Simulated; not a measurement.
C: a jump of Li

Method: DFT PBE, scalar-relativistic, plane waves, PAW. (420 eV cutoff, 4×4×3 k-mesh, Gaussian smearing of 0.10 eV, no spin polarisation)

In a supercell of 28 host sites, interstitial Li hops to an equivalent place, moving 1.44 Å between the relaxed ends. Climbing-image nudged elastic band at fixed cell with images 0 (start) to 6 (end), the path measured over all atoms, converged to 0.05 eV/Å; the order of the saddle wasn't checked, and the small cell leaves errors of about a tenth of an eV.

Start:

```yaml
crystal:
  lattice:
    - [6.16633, 2.13608, 0.00000]
    - [-1.23327, -6.40824, 0.00000]
    - [0.00000, 0.00000, -8.46545]
  atoms:
    - { symbol: C, position: [0.14213, 0.71183, 0.73945] }
    - { symbol: C, position: [0.57005, 0.85509, 0.73972] }
    - { symbol: C, position: [0.28439, 0.42641, 0.73929] }
    - { symbol: C, position: [0.99895, 0.99871, 0.73942] }
    - { symbol: C, position: [0.71206, 0.56865, 0.73948] }
    - { symbol: C, position: [0.42742, 0.14076, 0.73972] }
    - { symbol: C, position: [0.85570, 0.28339, 0.73972] }
    - { symbol: C, position: [0.14497, 0.71614, 0.25931] }
    - { symbol: C, position: [0.57250, 0.85947, 0.25973] }
    - { symbol: C, position: [0.28727, 0.43071, 0.25953] }
    - { symbol: C, position: [0.00183, 0.00296, 0.25930] }
    - { symbol: C, position: [0.71502, 0.57301, 0.25933] }
    - { symbol: C, position: [0.43081, 0.14547, 0.25972] }
    - { symbol: C, position: [0.85851, 0.28717, 0.25973] }
    - { symbol: C, position: [0.09391, 0.47356, 0.73945] }
    - { symbol: C, position: [0.52203, 0.61689, 0.73948] }
    - { symbol: C, position: [0.23726, 0.18879, 0.73943] }
    - { symbol: C, position: [0.95104, 0.75972, 0.74072] }
    - { symbol: C, position: [0.66502, 0.33067, 0.73963] }
    - { symbol: C, position: [0.38015, 0.90278, 0.73961] }
    - { symbol: C, position: [0.80801, 0.04580, 0.73958] }
    - { symbol: C, position: [0.33537, 0.66860, 0.25972] }
    - { symbol: C, position: [0.76290, 0.81192, 0.25929] }
    - { symbol: C, position: [0.47707, 0.38259, 0.25973] }
    - { symbol: C, position: [0.19286, 0.95507, 0.25928] }
    - { symbol: C, position: [0.90604, 0.52510, 0.25930] }
    - { symbol: C, position: [0.62060, 0.09736, 0.25951] }
    - { symbol: C, position: [0.04936, 0.24090, 0.25971] }
    - { symbol: Li, position: [0.95414, 0.76433, 0.47999] }
```

Atom 29 jumps to (6.158, -3.548, -4.402) Å.

(1) Give the energy along the band and the structure at its top.

Answers

(1)
```
image path (Å) E − E(0) (eV) Li x (Å) Li y (Å) Li z (Å) force on Li (eV/Å)
    0      0.00          0.000     4.941    -2.860    -4.063                0.01
    1      0.64         -0.005     5.080    -2.940    -4.076                0.00
    2      1.28         -0.019     5.231    -3.024    -4.108                0.01
    3      1.92         -0.016     5.753    -3.319    -4.319                0.03
    4      2.56         -0.005     6.009    -3.462    -4.386                0.00
    5      3.21          0.000     6.152    -3.540    -4.399                0.00
    6      3.24          0.000     6.158    -3.548    -4.402                0.01
```

Barrier 0.00 eV. Image 6:
```yaml
crystal:
  lattice:
    - [6.16633, 2.13608, 0.00000]
    - [-1.23327, -6.40824, 0.00000]
    - [0.00000, 0.00000, -8.46545]
  atoms:
    - { symbol: C, position: [0.14102, 0.71132, 0.74070] }
    - { symbol: C, position: [0.57035, 0.85482, 0.74027] }
    - { symbol: C, position: [0.28435, 0.42712, 0.74027] }
    - { symbol: C, position: [0.99789, 0.99814, 0.74069] }
    - { symbol: C, position: [0.71205, 0.56881, 0.74028] }
    - { symbol: C, position: [0.42784, 0.14128, 0.74067] }
    - { symbol: C, position: [0.85558, 0.28358, 0.74047] }
    - { symbol: C, position: [0.14391, 0.71558, 0.26058] }
    - { symbol: C, position: [0.57281, 0.85920, 0.26028] }
    - { symbol: C, position: [0.28715, 0.43089, 0.26028] }
    - { symbol: C, position: [0.00073, 0.00246, 0.26055] }
    - { symbol: C, position: [0.71543, 0.57353, 0.26028] }
    - { symbol: C, position: [0.43079, 0.14564, 0.26052] }
    - { symbol: C, position: [0.85846, 0.28787, 0.26071] }
    - { symbol: C, position: [0.09350, 0.47339, 0.74029] }
    - { symbol: C, position: [0.52226, 0.61692, 0.74049] }
    - { symbol: C, position: [0.23682, 0.18919, 0.74070] }
    - { symbol: C, position: [0.95000, 0.75922, 0.74072] }
    - { symbol: C, position: [0.66579, 0.33169, 0.74027] }
    - { symbol: C, position: [0.37996, 0.90236, 0.74071] }
    - { symbol: C, position: [0.80749, 0.04568, 0.74028] }
    - { symbol: C, position: [0.33485, 0.66849, 0.26042] }
    - { symbol: C, position: [0.76271, 0.81150, 0.26039] }
    - { symbol: C, position: [0.47784, 0.38362, 0.26037] }
    - { symbol: C, position: [0.19182, 0.95457, 0.25928] }
    - { symbol: C, position: [0.90560, 0.52549, 0.26057] }
    - { symbol: C, position: [0.62083, 0.09740, 0.26052] }
    - { symbol: C, position: [0.04895, 0.24072, 0.26055] }
    - { symbol: Li, position: [0.18871, 0.94995, 0.52001] }
```

Cost: 1 run of about 19 core-minutes, on Intel Xeon 6975P-C (Granite Rapids) (shared hosts).